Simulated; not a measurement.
# CdGa$_{2}$Se$_{4}$ (I-4) under several functionals

Plane-wave DFT with scalar-relativistic PAW potentials. The same structure was relaxed (cell and atoms, symmetry kept) in separate runs at each level. No spin polarisation.

Problem. How do the levels PBE, PBE+D3(BJ), PBEsol compare?

Solution.
| level | cutoff (eV) | k mesh | V (Å³/atom) | a (Å) | c (Å) | gap (eV) |
| --- | --- | --- | --- | --- | --- | --- |
| PBEsol | 420 | 8×8×8 | 25.259 | 5.729 | 10.773 | 1.37 |
| PBE+D3(BJ) | 420 | 8×8×8 | 25.433 | 5.738 | 10.815 | 1.42 |
| PBE | 420 | 8×8×8 | 27.001 | 5.868 | 10.979 | 1.34 |

The usual order of volumes, PBEsol < PBE, holds here (25.259, 27.001 Å³/atom). As a rule PBEsol, built on the gradient expansion of slowly varying densities, lies between LDA and PBE; PBE's stronger gradient term for exchange weakens bonds. Adding D3 to PBE changes the volume by -5.8 %; the term is attractive, so it pulls cells in. Each gap belongs to its own cell, so it mixes the functional's effect with that of the volume; gaps are the least found on the k mesh or on a band path.

Wall-clock times with 7 atoms in the input: PBE cell relaxation, 4 min; PBEsol cell relaxation, 4.6 min; PBE+D3(BJ) cell relaxation, 5.3 min. They ran on 2 threads of Arm Neoverse V1. This isn't a like-for-like benchmark. The hosts were shared, and the program was a development build.
